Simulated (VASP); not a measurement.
# HfH2 (I4/mmm) in VASP: reference runs

How does HfH2 come out in PBE? The cell is run as given and disturbed.

All numbers are computed with VASP 6.6.1; they aren't measurements. Logs are shortened: lines on timing, memory, paths and dates and some standing lists are left out, and cuts for length are marked.

### 1 The crystal as given

The structure is tetragonal, space group I4/mmm (No. 139). The conventional cell has a = 3.478 Å, b = 3.478 Å, c = 4.361 Å, α = 90.00°, β = 90.00°, γ = 90.00°. Hf (site symmetry 4/mmm) is surrounded by 8 H at 2.05 Å. Around H (site symmetry -4m2) lie 4 Hf at 2.05 Å and 2 H at 2.18 Å.

### 2 Single point, PBE

INCAR reads:

```
SYSTEM = HfH2
PREC = Accurate
ENCUT = 520
EDIFF = 1E-7
ISMEAR = -1
SIGMA = 0.05
LREAL = .FALSE.
LASPH = .TRUE.
NELM = 80
ALGO = Normal
ISIF = 2
LWAVE = .FALSE.
LCHARG = .TRUE.
GGA = PE
LELF = .TRUE.
LVHAR = .TRUE.
NBANDS = 13
```

KPOINTS reads:

```
Automatic mesh
0
G
  11 11 11
  0 0 0
```

POSCAR reads:

```
HfH2
1.0
   -1.7390000000      1.7390000000      2.1805000000
    1.7390000000     -1.7390000000      2.1805000000
    1.7390000000      1.7390000000     -2.1805000000
Hf H
1 2
Direct
    0.0000000000      0.0000000000      0.0000000000
    0.2500000000      0.7500000000      0.5000000000
    0.7500000000      0.2500000000      0.5000000000
```

Potentials or basis: VASP PAW PBE potentials, release 64 (Hf_pv, H).

On the command line:

```console
cat potpaw_PBE.64/Hf_pv/POTCAR potpaw_PBE.64/H/POTCAR > POTCAR
mpirun -np 1 vasp_std > vasp.out
```

OUTCAR:

```text
SYSTEM = HfH2
   PREC = Accurate
   ENCUT = 520
   EDIFF = 1E-7
   ISMEAR = -1
   LREAL = .FALSE.
   LASPH = .TRUE.
   NELM = 80
   ISIF = 2
   GGA = PE

 ion  position               nearest neighbor table
   1  0.000  0.000  0.000-   2 2.05   3 2.05   2 2.05   3 2.05   3 2.05   2 2.05   3 2.05   2 2.05

   2  0.250  0.750  0.500-   1 2.05   1 2.05   1 2.05   1 2.05
   3  0.750  0.250  0.500-   1 2.05   1 2.05   1 2.05   1 2.05

  LATTYP: Found a body centered tetragonal cell.
 ALAT       =     3.4780000000
 C/A-ratio  =     1.2538815411

  Lattice vectors:

 A1 = (  -1.7390000000,   1.7390000000,   2.1805000000)
 A2 = (   1.7390000000,  -1.7390000000,   2.1805000000)
 A3 = (   1.7390000000,   1.7390000000,  -2.1805000000)

Analysis of symmetry for initial positions (statically):
=====================================================================
 Subroutine PRICEL returns:
 Original cell was already a primitive cell.

 Routine SETGRP: Setting up the symmetry group for a
 body centered tetragonal supercell.

 Subroutine GETGRP returns: Found 16 space group operations
 (whereof 16 operations were pure point group operations)
 out of a pool of 16 trial point group operations.

The static configuration has the point symmetry D_4h.

Analysis of symmetry for dynamics (positions and initial velocities):
=====================================================================
 Subroutine PRICEL returns:
 Original cell was already a primitive cell.

 Routine SETGRP: Setting up the symmetry group for a
 body centered tetragonal supercell.

 Subroutine GETGRP returns: Found 16 space group operations
 (whereof 16 operations were pure point group operations)
 out of a pool of 16 trial point group operations.

The dynamic configuration has the point symmetry D_4h.

 Subroutine INISYM returns: Found 16 space group operations
 (whereof 16 operations are pure point group operations),
 and found     1 'primitive' translations

----------------------------------------------------------------------------------------

                                     Primitive cell

  volume of cell :      26.3764

  direct lattice vectors                    reciprocal lattice vectors
    -1.739000000  1.739000000  2.180500000     0.000000000  0.287521564  0.229305205
     1.739000000 -1.739000000  2.180500000     0.287521564  0.000000000  0.229305205
     1.739000000  1.739000000 -2.180500000     0.287521564  0.287521564  0.000000000

  length of vectors
     3.286764709  3.286764709  3.286764709     0.367762868  0.367762868  0.406616895

  position of ions in fractional coordinates (direct lattice)
     0.000000000  0.000000000  0.000000000
     0.250000000  0.750000000  0.500000000
     0.750000000  0.250000000  0.500000000

  ion indices of the primitive-cell ions
   primitive index   ion index
                 1           1
                 2           2
                 3           3

----------------------------------------------------------------------------------------

 KPOINTS: Automatic mesh

Automatic generation of k-mesh.
 Grid dimensions read from file:
 generate k-points for:   11   11   11

 Generating k-lattice:

  Cartesian coordinates                     Fractional coordinates (reciprocal lattice)
     0.000000000  0.026138324  0.020845928     0.090909091  0.000000000  0.000000000
     0.026138324  0.000000000  0.020845928     0.000000000  0.090909091  0.000000000
     0.026138324  0.026138324  0.000000000     0.000000000  0.000000000  0.090909091

  Length of vectors
     0.033432988  0.033432988  0.036965172

  Shift w.r.t. Gamma in fractional coordinates (k-lattice)
     0.000000000  0.000000000  0.000000000

 Subroutine IBZKPT returns following result:
 ===========================================

 Found    126 irreducible k-points:

 Following reciprocal coordinates:
            Coordinates               Weight
  0.000000  0.000000  0.000000      1.000000
  0.090909  0.000000 -0.000000      8.000000
  0.181818  0.000000 -0.000000      8.000000
  0.272727  0.000000 -0.000000      8.000000
  0.363636  0.000000  0.000000      8.000000
  0.454545  0.000000 -0.000000      8.000000
[... 16 lines left out ...]
 -0.272727  0.181818  0.000000     16.000000
 -0.181818  0.181818  0.000000      4.000000
 [... further k-points ...]
   k-points           NKPTS =    126   k-points in BZ     NKDIM =    126   number of bands    NBANDS=     13
   number of dos      NEDOS =    301   number of ions     NIONS =      3
   total plane-waves  NPLWV =  13824
   dimension x,y,z NGX =    24 NGY =   24 NGZ =   24
   dimension x,y,z NGXF=    48 NGYF=   48 NGZF=   48
   ions per type =               1   2
   NGX,Y,Z   is equivalent  to a cutoff of  12.14, 12.14, 12.14 a.u.
   NGXF,Y,Z  is equivalent  to a cutoff of  24.28, 24.28, 24.28 a.u.
 SYSTEM =  HfH2
   PREC   = accura    normal or accurate (medium, high low for compatibility)
   ISTART =      0    job   : 0-new  1-cont  2-samecut
   ICHARG =      2    charge: 1-file 2-atom 10-const
   ISPIN  =      1    spin polarized calculation?
   LNONCOLLINEAR =      F non collinear calculations
   LSORBIT =      F    spin-orbit coupling
   LASPH  =      T    aspherical Exc in radial PAW
   ENCUT  =  520.0 eV  38.22 Ry    6.18 a.u.   6.11  6.11  6.11*2*pi/ulx,y,z
   NELM   =     80;   NELMIN=  2; NELMDL= -5     # of ELM steps
   EDIFF  = 0.1E-06   stopping-criterion for ELM
   LREAL  =      F    real-space projection
   EDIFFG = 0.1E-05   stopping-criterion for IOM
   NSW    =      0    number of steps for IOM
   IBRION =     -1    ionic relax: 0-MD 1-quasi-New 2-CG
   NFREE  =      0    steps in history (QN), initial steepest desc. (CG)
   ISIF   =      2    stress and relaxation
   ISYM   =      2    0-nonsym 1-usesym 2-fastsym
   POTIM  = 0.5000    time-step for ionic-motion
   TEBEG  =    0.0;   TEEND  =   0.0 temperature during run
   PSTRESS=    0.0 pullay stress
   NELECT =      12.0000    total number of electrons
   NUPDOWN=      -1.0000    fix difference up-down
   EMIN   =  10.00;   EMAX   =-10.00  energy-range for DOS
   EFERMI =   0.00;   METHOD = LEGACY
   ISMEAR =    -1;   SIGMA  =   0.05  broadening in eV -4-tet -1-fermi 0-gaus
   EFERMI_NEDOS =   21; number of points for ismear=-14 and -15
   IALGO  =     38    algorithm
   IMIX   =      4    mixing-type and parameters
     AMIX     =   0.40;   BMIX     =  1.00
     AMIX_MAG =   1.60;   BMIX_MAG =  1.00
  volume/ion in A,a.u.               =       8.79        59.33
  Fermi-wavevector in a.u.,A,eV,Ry     =   1.259109  2.379372 21.570088  1.585357
  Thomas-Fermi vector in A             =   2.392686
   LORBIT       =      0    0 simple, 1 ext, 2 COOP (PROOUT), +10 PAW based schemes
   GGA     = PE    functional components
   LHFCALC =     F    Hartree Fock is set to
   AEXX    =    0.0000 exact exchange contribution
   IVDW    =     0    specifies the selected vdW correction
   LEPSILON=     F    determine dielectric tensor
   LRPA    =     F    only Hartree local field effects (RPA)
 non-spin polarized calculation
  energy-cutoff  :      520.00
  volume of cell :       26.38
 maximum number of plane-waves:       742
   NGX = 13   NGY = 13   NGZ = 13

 number of electron      12.0000000 magnetization

 Free energy of the ion-electron system (eV)
  ---------------------------------------------------
  ext. energy  EPLUGINS =         0.00000000
  ---------------------------------------------------
  free energy    TOTEN  =       -18.14223619 eV

  energy without entropy =      -18.13739015  energy(sigma->0) =      -18.13981317

 E-fermi :   5.4175     XC(G=0): -11.3991

 val. band max:        5.3537527910   @ k =  -0.1818   0.0909   0.0000
 cond. band min:       5.4468293962   @ k =  -0.0909   0.1818   0.0909
 fundamental gap:      0.0930766052
 Fermi energy:         5.4174845311

 k-point     1 :       0.0000    0.0000    0.0000
  band No.  band energies     occupation
      1     -25.6259      2.00000
      2     -25.6259      2.00000
      3     -25.5685      2.00000
      4      -5.9121      2.00000
      5       3.9366      2.00000
      6       4.9313      1.99988
      7       4.9313      1.99988
      8       5.7421      0.00302
      9       7.2402      0.00000
     10       8.5758      0.00000
     11      16.6090      0.00000
     12      17.2248      0.00000
     13      17.2248      0.00000

 k-point     2 :       0.0909    0.0000   -0.0000
  band No.  band energies     occupation
      1     -25.6616      2.00000
      2     -25.6350      2.00000
      3     -25.5826      2.00000
      4      -5.6868      2.00000
      5       2.7243      2.00000
      6       5.0297      1.99914
      7       5.4644      0.56281
      8       6.7954      0.00000
      9       7.1796      0.00000
     10       8.4229      0.00000
     11      15.3889      0.00000
     12      17.7070      0.00000
     13      17.8066      0.00000

 k-point     3 :       0.1818    0.0000   -0.0000
  band No.  band energies     occupation
      1     -25.7788      2.00000
      2     -25.6594      2.00000
      3     -25.5966      2.00000
      4      -5.0627      2.00000
      5       1.3862      2.00000
      6       5.1560      1.98935
      7       5.8362      0.00046
      8       7.2599      0.00000
      9       7.9979      0.00000
     10       8.8746      0.00000
     11      14.0748      0.00000
     12      17.7844      0.00000
     13      18.4482      0.00000
[... 305 lines left out ...]
 k-point    23 :      -0.2727    0.1818    0.0000
  band No.  band energies     occupation
      1     -25.8914      2.00000
      2     -25.6799      2.00000
      3     -25.6561      2.00000
      4      -4.1470      2.00000
      5       0.3643      2.00000
      6       4.8552      1.99997
      7       6.4110      0.00000
      8       6.7157      0.00000
      9       8.7912      0.00000
     10      10.5739      0.00000
     11      14.6130      0.00000
     12      16.5592      0.00000
     13      17.8048      0.00000

 k-point    24 :      -0.1818    0.1818    0.0000
  band No.  band energies     occupation
      1     -25.7975      2.00000
      2     -25.6556      2.00000
      3     -25.6302      2.00000
      4      -4.8216      2.00000
      5       1.0388      2.00000
      6       5.7072      0.00607
      7       5.8743      0.00022
      8       6.2818      0.00000
      9       8.5685      0.00000
     10       9.0508      0.00000
     11      15.1339      0.00000
     12      17.7081      0.00000
     13      17.8043      0.00000

 [... further k-points ...]

------------------------ aborting loop because EDIFF is reached ----------------------------------------

  FORCE on cell =-STRESS in cart. coord.  units (eV):
  Direction    XX          YY          ZZ          XY          YZ          ZX
  --------------------------------------------------------------------------------------
  -------------------------------------------------------------------------------------
  Total       -0.1870235     -0.1870235     -0.2581986      0.0000000      0.0000000      0.0000000
  in kB      -11.3603452    -11.3603452    -15.6837266      0.0000000      0.0000000      0.0000000
  external PRESSURE =     -12.8014723 kB  Pullay stress =       0.0000000 kB

 VOLUME and BASIS-vectors are now :
 -----------------------------------------------------------------------------
  energy-cutoff  :      520.00
  volume of cell :       26.38
      direct lattice vectors                 reciprocal lattice vectors
    -1.739000000  1.739000000  2.180500000     0.000000000  0.287521564  0.229305205
     1.739000000 -1.739000000  2.180500000     0.287521564  0.000000000  0.229305205
     1.739000000  1.739000000 -2.180500000     0.287521564  0.287521564  0.000000000

 POSITION                                       TOTAL-FORCE (eV/Angst)
 -----------------------------------------------------------------------------------
      0.00000      0.00000      0.00000         0.000000     -0.000000      0.000000
      1.73900     -0.00000      1.09025        -0.000000      0.000000     -0.000000
     -0.00000      1.73900      1.09025         0.000000     -0.000000     -0.000000
 -----------------------------------------------------------------------------------
    total drift:                                0.000000      0.000000      0.000000

  FREE ENERGIE OF THE ION-ELECTRON SYSTEM (eV)
  ---------------------------------------------------
  free  energy   TOTEN  =       -18.1422361944 eV

  energy  without entropy=      -18.1373901457  energy(sigma->0) =      -18.13981317
```

Wall time 72 s (1 thread of AMD EPYC 7R43 (Zen 3), shared host); peak memory 0.13 GiB.

Results:

```yaml
Free_energy: -18.1422 eV
Pressure: -1.3 GPa
Band_gap_on_the_k_mesh: none (metal or under the smearing width)
```

Stress tensor (GPa, compression positive):
```
-1.14  0.00  0.00
 0.00 -1.14  0.00
 0.00  0.00 -1.57
```

Levels at points of the mesh, in eV from the Fermi level:
```tsv
k point	band 2	band 3	band 4	band 5	band 6	band 7	band 8	band 9	band 10	band 11
(0.00, 0.00, 0.00)	-31.04	-30.99	-11.33	-1.48	-0.49	-0.49	0.32	1.82	3.16	11.19
```

The run has no spin-orbit coupling, so splittings on Hf are missing.

### 3 Single point, PBE (atoms moved at random, drawn with an rms of 0.05 Å)

INCAR reads:

```
SYSTEM = HfH2
PREC = Accurate
ENCUT = 520
EDIFF = 1E-7
ISMEAR = -1
SIGMA = 0.05
LREAL = .False.
LASPH = .True.
NELM = 60
ALGO = Normal
ISIF = 2
LWAVE = .False.
LCHARG = .True.
GGA = PE
LELF = .True.
LVHAR = .True.
NBANDS = 13
```

KPOINTS reads:

```
Automatic mesh
0
Gamma
  11 11 11
  0 0 0
```

POSCAR reads:

```
HfH2
1.0
   -1.7390000000      1.7390000000      2.1805000000
    1.7390000000     -1.7390000000      2.1805000000
    1.7390000000      1.7390000000     -2.1805000000
Hf H
1 2
Direct
   -0.0111450000     -0.0015890000     -0.0081620000
    0.2626860000      0.7462020000      0.4942980000
    0.7392620000      0.2339260000      0.4735950000
```

Potentials or basis: VASP PAW PBE potentials, release 64 (Hf_pv, H).

On the command line:

```console
cat potpaw_PBE.64/Hf_pv/POTCAR potpaw_PBE.64/H/POTCAR > POTCAR
mpirun -np 1 vasp_std > vasp.out
```

OUTCAR:

```text
SYSTEM = HfH2
   PREC = Accurate
   ENCUT = 520
   EDIFF = 1E-7
   ISMEAR = -1
   LREAL = .False.
   LASPH = .True.
   NELM = 60
   ISIF = 2
   GGA = PE

 ion  position               nearest neighbor table
   1  0.989  0.998  0.992-   2 1.99   3 2.00   2 2.04   3 2.05   3 2.06   2 2.07   3 2.10   2 2.11

   2  0.263  0.746  0.494-   1 1.99   1 2.04   1 2.07   1 2.11
   3  0.739  0.234  0.474-   1 2.00   1 2.05   1 2.06   1 2.10

  LATTYP: Found a body centered tetragonal cell.
 ALAT       =     3.4780000000
 C/A-ratio  =     1.2538815411

  Lattice vectors:
[... 575 lines left out ...]

  FORCE on cell =-STRESS in cart. coord.  units (eV):
  Direction    XX          YY          ZZ          XY          YZ          ZX
  --------------------------------------------------------------------------------------
  -------------------------------------------------------------------------------------
  Total       -0.2450814     -0.0272659     -0.2159868      0.0051999      0.2654131     -0.1082017
  in kB      -14.8869481     -1.6562104    -13.1196585      0.3158551     16.1219551     -6.5724834
  external PRESSURE =      -9.8876057 kB  Pullay stress =       0.0000000 kB

 VOLUME and BASIS-vectors are now :
 -----------------------------------------------------------------------------
  energy-cutoff  :      520.00
  volume of cell :       26.38
      direct lattice vectors                 reciprocal lattice vectors
    -1.739000000  1.739000000  2.180500000     0.000000000  0.287521564  0.229305205
     1.739000000 -1.739000000  2.180500000     0.287521564  0.000000000  0.229305205
     1.739000000  1.739000000 -2.180500000     0.287521564  0.287521564  0.000000000

 POSITION                                       TOTAL-FORCE (eV/Angst)
 -----------------------------------------------------------------------------------
      1.74142      1.70819      2.17053        -0.362076      0.202438      0.268016
      1.70042      0.01875      1.12206         0.116986     -0.271363     -0.234794
     -0.05520      1.70236      1.08936         0.245090      0.068925     -0.033222
 -----------------------------------------------------------------------------------
    total drift:                               -0.000014     -0.000025     -0.000003

  FREE ENERGIE OF THE ION-ELECTRON SYSTEM (eV)
  ---------------------------------------------------
  free  energy   TOTEN  =       -18.1211539981 eV

  energy  without entropy=      -18.1164069801  energy(sigma->0) =      -18.11878049
```

It took 4.8 min on 1 thread of AMD EPYC 7R43 (Zen 3), shared host; peak memory 0.3 GiB.

What came out:

```yaml
Free_energy: -18.1212 eV
Pressure: -1.0 GPa
Largest_force: 0.494 eV/Å
Band_gap_on_the_k_mesh: none (metal or under the smearing width)
```

Forces in eV/Å, atoms in the order of the input:
```
Hf  -0.362  0.202  0.268
H    0.117 -0.271 -0.235
H    0.245  0.069 -0.033
```

The run has no spin-orbit coupling, so splittings on Hf are missing.
